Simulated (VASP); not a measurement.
# BaO2 (I4/mmm) in VASP: notebook

The runs below take BaO2 through single point, with PBE.

Everything below comes from runs of VASP 6.6.1. Logs are shortened: lines on timing, memory, paths and dates and some standing lists are left out, and cuts for length are marked.

**1. Starting point**

The structure is tetragonal, space group I4/mmm (No. 139). Conventional cell: a = 3.577 Å, b = 3.577 Å, c = 7.655 Å, α = 90.00°, β = 90.00°, γ = 90.00°. Ba (site symmetry 4/mmm) is surrounded by 10 O at 2.66 to 2.99 Å. O (site symmetry 4mm) is surrounded by 1 O at 1.67 Å.

**2. Single point, PBE**

Input file INCAR:

```
SYSTEM = BaO2
PREC = Accurate
ENCUT = 520
EDIFF = 1E-6
ISMEAR = 0
SIGMA = 0.05
LREAL = .FALSE.
LASPH = .TRUE.
NELM = 100
ALGO = Fast
ISIF = 2
LWAVE = .FALSE.
LCHARG = .FALSE.
GGA = PE
NBANDS = 18
```

Input file KPOINTS:

```
Automatic mesh
0
G
  12 12 12
  0 0 0
```

Input file POSCAR:

```
BaO2
1.0
   -1.7887212837      1.7887212837      3.8273440952
    1.7887212837     -1.7887212837      3.8273440952
    1.7887212837      1.7887212837     -3.8273440952
Ba O
1 2
Direct
    0.0000000000      0.0000000000      0.0000000000
    0.3907000000      0.3907000000      0.0000000000
    0.6093000000      0.6093000000      0.0000000000
```

Potentials or basis: VASP PAW PBE potentials, release 64 (Ba_sv, O).

The run is started by

```bash
$ cat potpaw_PBE.64/Ba_sv/POTCAR potpaw_PBE.64/O/POTCAR > POTCAR
$ mpirun -np 1 vasp_std > vasp.out
```

OUTCAR:

```text
SYSTEM = BaO2
   PREC = Accurate
   ENCUT = 520
   EDIFF = 1E-6
   ISMEAR = 0
   LREAL = .FALSE.
   LASPH = .TRUE.
   NELM = 100
   ISIF = 2
   GGA = PE

 ion  position               nearest neighbor table
   1  0.000  0.000  0.000-   3 2.66   3 2.66   3 2.66   2 2.66   3 2.66   2 2.66   2 2.66   2 2.66
                             2 2.99   3 2.99
   2  0.391  0.391  0.000-   3 1.67   1 2.66   1 2.66   1 2.66   1 2.66   1 2.99
   3  0.609  0.609  0.000-   2 1.67   1 2.66   1 2.66   1 2.66   1 2.66   1 2.99

  LATTYP: Found a body centered tetragonal cell.
 ALAT       =     3.5774425674
 C/A-ratio  =     2.1397095959

  Lattice vectors:

 A1 = (  -1.7887212837,   1.7887212837,   3.8273440952)
 A2 = (   1.7887212837,  -1.7887212837,   3.8273440952)
 A3 = (   1.7887212837,   1.7887212837,  -3.8273440952)

Analysis of symmetry for initial positions (statically):
=====================================================================
 Subroutine PRICEL returns:
 Original cell was already a primitive cell.

 Routine SETGRP: Setting up the symmetry group for a
 body centered tetragonal supercell.

 Subroutine GETGRP returns: Found 16 space group operations
 (whereof 16 operations were pure point group operations)
 out of a pool of 16 trial point group operations.

The static configuration has the point symmetry D_4h.

Analysis of symmetry for dynamics (positions and initial velocities):
=====================================================================
 Subroutine PRICEL returns:
 Original cell was already a primitive cell.

 Routine SETGRP: Setting up the symmetry group for a
 body centered tetragonal supercell.

 Subroutine GETGRP returns: Found 16 space group operations
 (whereof 16 operations were pure point group operations)
 out of a pool of 16 trial point group operations.

The dynamic configuration has the point symmetry D_4h.

 Subroutine INISYM returns: Found 16 space group operations
 (whereof 16 operations are pure point group operations),
 and found     1 'primitive' translations

----------------------------------------------------------------------------------------

                                     Primitive cell

  volume of cell :      48.9827

  direct lattice vectors                    reciprocal lattice vectors
    -1.788721284  1.788721284  3.827344095     0.000000000  0.279529295  0.130638894
     1.788721284 -1.788721284  3.827344095     0.279529295  0.000000000  0.130638894
     1.788721284  1.788721284 -3.827344095     0.279529295  0.279529295  0.000000000

  length of vectors
     4.587767484  4.587767484  4.587767484     0.308550073  0.308550073  0.395314121

  position of ions in fractional coordinates (direct lattice)
     0.000000000  0.000000000  0.000000000
     0.390700000  0.390700000  0.000000000
     0.609300000  0.609300000  0.000000000

  ion indices of the primitive-cell ions
   primitive index   ion index
                 1           1
                 2           2
                 3           3

----------------------------------------------------------------------------------------

 KPOINTS: Automatic mesh

Automatic generation of k-mesh.
 Grid dimensions read from file:
 generate k-points for:   12   12   12

 Generating k-lattice:

  Cartesian coordinates                     Fractional coordinates (reciprocal lattice)
     0.000000000  0.023294108  0.010886575     0.083333333  0.000000000  0.000000000
     0.023294108  0.000000000  0.010886575     0.000000000  0.083333333  0.000000000
     0.023294108  0.023294108  0.000000000     0.000000000  0.000000000  0.083333333

  Length of vectors
     0.025712506  0.025712506  0.032942843

  Shift w.r.t. Gamma in fractional coordinates (k-lattice)
     0.000000000  0.000000000  0.000000000

 Subroutine IBZKPT returns following result:
 ===========================================

 Found    163 irreducible k-points:

 Following reciprocal coordinates:
            Coordinates               Weight
  0.000000  0.000000  0.000000      1.000000
  0.083333  0.000000 -0.000000      8.000000
  0.166667  0.000000  0.000000      8.000000
  0.250000  0.000000 -0.000000      8.000000
  0.333333  0.000000  0.000000      8.000000
  0.416667 -0.000000  0.000000      8.000000
[... 16 lines left out ...]
  0.500000  0.166667  0.000000     16.000000
 -0.416667  0.166667 -0.000000     16.000000
 [... further k-points ...]
   k-points           NKPTS =    163   k-points in BZ     NKDIM =    163   number of bands    NBANDS=     18
   number of dos      NEDOS =    301   number of ions     NIONS =      3
   total plane-waves  NPLWV =  46656
   dimension x,y,z NGX =    36 NGY =   36 NGZ =   36
   dimension x,y,z NGXF=    72 NGYF=   72 NGZF=   72
   ions per type =               1   2
   NGX,Y,Z   is equivalent  to a cutoff of  13.05, 13.05, 13.05 a.u.
   NGXF,Y,Z  is equivalent  to a cutoff of  26.09, 26.09, 26.09 a.u.
 SYSTEM =  BaO2
   PREC   = accura    normal or accurate (medium, high low for compatibility)
   ISTART =      0    job   : 0-new  1-cont  2-samecut
   ICHARG =      2    charge: 1-file 2-atom 10-const
   ISPIN  =      1    spin polarized calculation?
   LNONCOLLINEAR =      F non collinear calculations
   LSORBIT =      F    spin-orbit coupling
   LASPH  =      T    aspherical Exc in radial PAW
   ENCUT  =  520.0 eV  38.22 Ry    6.18 a.u.   8.53  8.53  8.53*2*pi/ulx,y,z
   NELM   =    100;   NELMIN=  2; NELMDL= -5     # of ELM steps
   EDIFF  = 0.1E-05   stopping-criterion for ELM
[... 8 lines left out ...]
   TEBEG  =    0.0;   TEEND  =   0.0 temperature during run
   PSTRESS=    0.0 pullay stress
   NELECT =      22.0000    total number of electrons
   NUPDOWN=      -1.0000    fix difference up-down
   EMIN   =  10.00;   EMAX   =-10.00  energy-range for DOS
   EFERMI =   0.00;   METHOD = LEGACY
   ISMEAR =     0;   SIGMA  =   0.05  broadening in eV -4-tet -1-fermi 0-gaus
   EFERMI_NEDOS =   21; number of points for ismear=-14 and -15
   IALGO  =     68    algorithm
   IMIX   =      4    mixing-type and parameters
     AMIX     =   0.40;   BMIX     =  1.00
     AMIX_MAG =   1.60;   BMIX_MAG =  1.00
  volume/ion in A,a.u.               =      16.33       110.18
  Fermi-wavevector in a.u.,A,eV,Ry     =   1.253723  2.369192 21.385913  1.571820
  Thomas-Fermi vector in A             =   2.387562
   LORBIT       =      0    0 simple, 1 ext, 2 COOP (PROOUT), +10 PAW based schemes
   GGA     = PE    functional components
   LHFCALC =     F    Hartree Fock is set to
   AEXX    =    0.0000 exact exchange contribution
   IVDW    =     0    specifies the selected vdW correction
   LEPSILON=     F    determine dielectric tensor
   LRPA    =     F    only Hartree local field effects (RPA)
 non-spin polarized calculation
 RMM-DIIS sequential band-by-band and
 Gauss-broadening in eV      SIGMA  =   0.05
  energy-cutoff  :      520.00
  volume of cell :       48.98
 maximum number of plane-waves:      1347
 NGX is ok and might be reduce to    36
   NGX = 17   NGY = 17   NGZ = 17

 number of electron      22.0000000 magnetization

 Free energy of the ion-electron system (eV)
  ---------------------------------------------------
  ext. energy  EPLUGINS =         0.00000000
  ---------------------------------------------------
  free energy    TOTEN  =       -16.77776502 eV

  energy without entropy =      -16.77776502  energy(sigma->0) =      -16.77776502

 E-fermi :   1.8339     XC(G=0):  -9.9625

 val. band max:        1.5354248503   @ k =  -0.4167   0.5000   0.3333
 cond. band min:       3.6321015096   @ k =  -0.3333  -0.3333   0.3333
 fundamental gap:      2.0966766593
 Fermi energy:         1.8338624964

 k-point     1 :       0.0000    0.0000    0.0000
  band No.  band energies     occupation
      1     -23.7345      2.00000
      2     -16.8168      2.00000
      3     -13.0156      2.00000
      4      -8.3996      2.00000
      5      -8.3078      2.00000
      6      -8.3078      2.00000
[... 10 lines left out ...]
     17      11.1849      0.00000
     18      11.1849      0.00000

 k-point     2 :       0.0833    0.0000   -0.0000
  band No.  band energies     occupation
      1     -23.7105      2.00000
      2     -16.8617      2.00000
      3     -13.0196      2.00000
      4      -8.4250      2.00000
      5      -8.3220      2.00000
      6      -8.2811      2.00000
[... 10 lines left out ...]
     17      11.1136      0.00000
     18      11.1300      0.00000

 k-point     3 :       0.1667    0.0000    0.0000
  band No.  band energies     occupation
      1     -23.6433      2.00000
      2     -16.9860      2.00000
      3     -13.0306      2.00000
      4      -8.4965      2.00000
      5      -8.3534      2.00000
      6      -8.2058      2.00000
[... 10 lines left out ...]
     17      10.9626      0.00000
     18      11.5375      0.00000

 k-point     4 :       0.2500    0.0000   -0.0000
  band No.  band energies     occupation
      1     -23.5477      2.00000
      2     -17.1603      2.00000
      3     -13.0451      2.00000
      4      -8.5951      2.00000
      5      -8.3829      2.00000
      6      -8.0971      2.00000
[... 375 lines left out ...]
      4      -8.9185      2.00000
      5      -8.6560      2.00000
      6      -8.3390      2.00000
[... 10 lines left out ...]
     17      11.8875      0.00000
     18      13.3251      0.00000

 k-point    23 :       0.5000    0.1667    0.0000
  band No.  band energies     occupation
      1     -23.2922      2.00000
      2     -17.4479      2.00000
      3     -13.0590      2.00000
      4      -8.8388      2.00000
      5      -8.6560      2.00000
      6      -8.4715      2.00000
[... 10 lines left out ...]
     17      12.1010      0.00000
     18      13.4881      0.00000

 k-point    24 :      -0.4167    0.1667   -0.0000
  band No.  band energies     occupation
      1     -23.3235      2.00000
      2     -17.4099      2.00000
      3     -13.0220      2.00000
      4      -8.8667      2.00000
      5      -8.6505      2.00000
      6      -8.3679      2.00000
[... 10 lines left out ...]
     17      11.9348      0.00000
     18      13.4367      0.00000

 [... further k-points ...]

------------------------ aborting loop because EDIFF is reached ----------------------------------------

  FORCE on cell =-STRESS in cart. coord.  units (eV):
  Direction    XX          YY          ZZ          XY          YZ          ZX
  --------------------------------------------------------------------------------------
  -------------------------------------------------------------------------------------
  Total        5.4899158      5.4899158     -3.5205927      0.0000000     -0.0000000      0.0000000
  in kB      179.5698484    179.5698484   -115.1551906      0.0000000     -0.0000000      0.0000000
  external PRESSURE =      81.3281687 kB  Pullay stress =       0.0000000 kB

 VOLUME and BASIS-vectors are now :
 -----------------------------------------------------------------------------
  energy-cutoff  :      520.00
  volume of cell :       48.98
      direct lattice vectors                 reciprocal lattice vectors
    -1.788721284  1.788721284  3.827344095     0.000000000  0.279529295  0.130638894
     1.788721284 -1.788721284  3.827344095     0.279529295  0.000000000  0.130638894
     1.788721284  1.788721284 -3.827344095     0.279529295  0.279529295  0.000000000

 POSITION                                       TOTAL-FORCE (eV/Angst)
 -----------------------------------------------------------------------------------
      0.00000      0.00000      0.00000        -0.000000     -0.000000      0.000000
      0.00000      0.00000      2.99069         0.000000      0.000000      2.028938
      0.00000      0.00000      4.66400        -0.000000     -0.000000     -2.028938
 -----------------------------------------------------------------------------------
    total drift:                                0.000000      0.000000     -0.000000

  FREE ENERGIE OF THE ION-ELECTRON SYSTEM (eV)
  ---------------------------------------------------
  free  energy   TOTEN  =       -16.7777650181 eV

  energy  without entropy=      -16.7777650181  energy(sigma->0) =      -16.77776502
```

Wall time 2.8 min (1 thread of AMD EPYC 9R45 (Zen 5), shared host); peak memory 0.28 GiB.

Results:

| Item | Value |
| --- | --- |
| Free energy | -16.7778 eV |
| Pressure | 8.1 GPa |
| Largest force | 2.029 eV/Å |
| Band gap on the k mesh | 2.10 eV, indirect (least direct gap 2.24 eV) |

Forces in eV/Å, atoms in the order of the input:
```
Ba   0.000  0.000  0.000
O    0.000  0.000  2.029
O    0.000  0.000 -2.029
```

Stress tensor (GPa, compression positive):
```
 17.96   0.00   0.00
  0.00  17.96   0.00
  0.00   0.00 -11.52
```

Levels at points of the mesh, in eV from the valence-band top:
| k point | band 7 | band 8 | band 9 | band 10 | band 11 | band 12 | band 13 | band 14 | band 15 | band 16 |
| --- | --- | --- | --- | --- | --- | --- | --- | --- | --- | --- |
| (0.00, 0.00, 0.00) | -5.03 | -1.65 | -1.65 | -0.75 | -0.75 | 3.32 | 3.77 | 6.46 | 7.50 | 9.42 |
| (0.50, 0.00, 0.00) | -4.01 | -3.38 | -3.26 | -0.14 | -0.14 | 2.23 | 5.90 | 7.17 | 8.71 | 9.19 |
| (0.50, 0.50, 0.00) | -4.24 | -1.97 | -1.37 | -1.11 | -0.69 | 2.94 | 7.82 | 8.34 | 9.13 | 9.13 |
| (0.50, 0.50, 0.50) | -3.81 | -1.74 | -1.74 | -0.07 | -0.07 | 2.23 | 3.23 | 7.34 | 9.72 | 10.02 |

Caveat: spin-orbit coupling is left out, which moves the levels of the heavy elements; forces of over 1 eV/Å show positions far from the minimum, so gaps and moduli don't describe the material at rest.

**3. Single point, PBE**

Input file INCAR:

```
SYSTEM = BaO2
ALGO = Fast
EDIFF = 1E-6
ENCUT = 520
GGA = PE
ISIF = 2
ISMEAR = 0
LASPH = .TRUE.
LCHARG = .FALSE.
LREAL = .FALSE.
LWAVE = .FALSE.
NBANDS = 18
NELM = 100
PREC = Accurate
SIGMA = 0.05
```

Input file KPOINTS:

```
k-points
0
G
  12 12 12
  0 0 0
```

Input file POSCAR:

```
BaO2
1.0
   -2.0475747294      2.0475747294      2.9208101980
    2.0475747294     -2.0475747294      2.9208101980
    2.0475747294      2.0475747294     -2.9208101980
Ba O
1 2
Direct
    0.0000000000      0.0000000000      0.0000000000
    0.3907000000      0.3907000000      0.0000000000
    0.6093000000      0.6093000000      0.0000000000
```

Potentials or basis: VASP PAW PBE potentials, release 64 (Ba_sv, O).

The run is started by

```bash
$ cat potpaw_PBE.64/Ba_sv/POTCAR potpaw_PBE.64/O/POTCAR > POTCAR
$ mpirun -np 1 vasp_std > vasp.out
```

OUTCAR:

```text
SYSTEM = BaO2
   EDIFF = 1E-6
   ENCUT = 520
   GGA = PE
   ISIF = 2
   ISMEAR = 0
   LASPH = .TRUE.
   LREAL = .FALSE.
   NELM = 100
   PREC = Accurate

 ion  position               nearest neighbor table
   1  0.000  0.000  0.000-   2 2.28   3 2.28   3 2.97   2 2.97   3 2.97   3 2.97   3 2.97   2 2.97
                             2 2.97   2 2.97
   2  0.391  0.391  0.000-   3 1.28   1 2.28   1 2.97   1 2.97   1 2.97   1 2.97
   3  0.609  0.609  0.000-   2 1.28   1 2.28   1 2.97   1 2.97   1 2.97   1 2.97

  LATTYP: Found a body centered tetragonal cell.
 ALAT       =     4.0951494588
 C/A-ratio  =     1.4264730640

  Lattice vectors:

 A1 = (  -2.0475747294,   2.0475747294,   2.9208101980)
 A2 = (   2.0475747294,  -2.0475747294,   2.9208101980)
 A3 = (   2.0475747294,   2.0475747294,  -2.9208101980)

Analysis of symmetry for initial positions (statically):
=====================================================================
 Subroutine PRICEL returns:
 Original cell was already a primitive cell.

 Routine SETGRP: Setting up the symmetry group for a
 body centered tetragonal supercell.

 Subroutine GETGRP returns: Found 16 space group operations
[... 170 lines left out ...]

 val. band max:        3.6335345495   @ k =   0.5000   0.5000  -0.0000
 cond. band min:       4.5090532408   @ k =   0.5000   0.5000   0.5000
 fundamental gap:      0.8755186913
 Fermi energy:         3.9067393469

 k-point     1 :       0.0000    0.0000    0.0000
  band No.  band energies     occupation
      1     -23.7732      2.00000
      2     -20.7997      2.00000
      3     -11.9744      2.00000
      4      -8.2940      2.00000
      5      -8.2940      2.00000
      6      -6.5803      2.00000
[... 481 lines left out ...]
      5      -8.5428      2.00000
      6      -8.0341      2.00000
[... 10 lines left out ...]
     17      11.3733      0.00000
     18      14.3159      0.00000

 [... further k-points ...]

------------------------ aborting loop because EDIFF is reached ----------------------------------------

  FORCE on cell =-STRESS in cart. coord.  units (eV):
  Direction    XX          YY          ZZ          XY          YZ          ZX
  --------------------------------------------------------------------------------------
  -------------------------------------------------------------------------------------
  Total       -0.3295666     -0.3295666     23.6270691      0.0000000      0.0000000      0.0000000
  in kB      -10.7798068    -10.7798068    772.8186336      0.0000000      0.0000000      0.0000000
  external PRESSURE =     250.4196733 kB  Pullay stress =       0.0000000 kB

 VOLUME and BASIS-vectors are now :
 -----------------------------------------------------------------------------
  energy-cutoff  :      520.00
  volume of cell :       48.98
      direct lattice vectors                 reciprocal lattice vectors
    -2.047574729  2.047574729  2.920810198     0.000000000  0.244191332  0.171185379
     2.047574729 -2.047574729  2.920810198     0.244191332  0.000000000  0.171185379
     2.047574729  2.047574729 -2.920810198     0.244191332  0.244191332  0.000000000

 POSITION                                       TOTAL-FORCE (eV/Angst)
 -----------------------------------------------------------------------------------
      0.00000      0.00000      0.00000        -0.000000     -0.000000      0.000000
      0.00000      0.00000      2.28232         0.000000      0.000000     -6.738372
      0.00000      0.00000      3.55930        -0.000000     -0.000000      6.738372
 -----------------------------------------------------------------------------------
    total drift:                                0.000000      0.000000     -0.000000

  FREE ENERGIE OF THE ION-ELECTRON SYSTEM (eV)
  ---------------------------------------------------
  free  energy   TOTEN  =       -15.7609719440 eV

  energy  without entropy=      -15.7609719440  energy(sigma->0) =      -15.76097194
```

Run time: 88 s. Hardware: 1 thread of AMD EPYC 9R45 (Zen 5), shared host; peak memory 0.25 GiB.

Results:

| Quantity | Value |
| --- | --- |
| Free energy | -15.7610 eV |
| Pressure | 25.0 GPa |
| Largest force | 6.738 eV/Å |
| Band gap on the k mesh | 0.88 eV, indirect (least direct gap 0.97 eV) |

Forces on the atoms (eV/Å):
```
Ba   0.000  0.000  0.000
O    0.000  0.000 -6.738
O    0.000  0.000  6.738
```

Caveat: so large a pressure means that the cell lies far from this level's equilibrium, or that cutoff or potentials fall short; spin-orbit coupling is left out, which moves the levels of the heavy elements; forces of over 1 eV/Å show positions far from the minimum, so gaps and moduli don't describe the material at rest. A k mesh can miss the band edges.

[end of part 1 of 2]
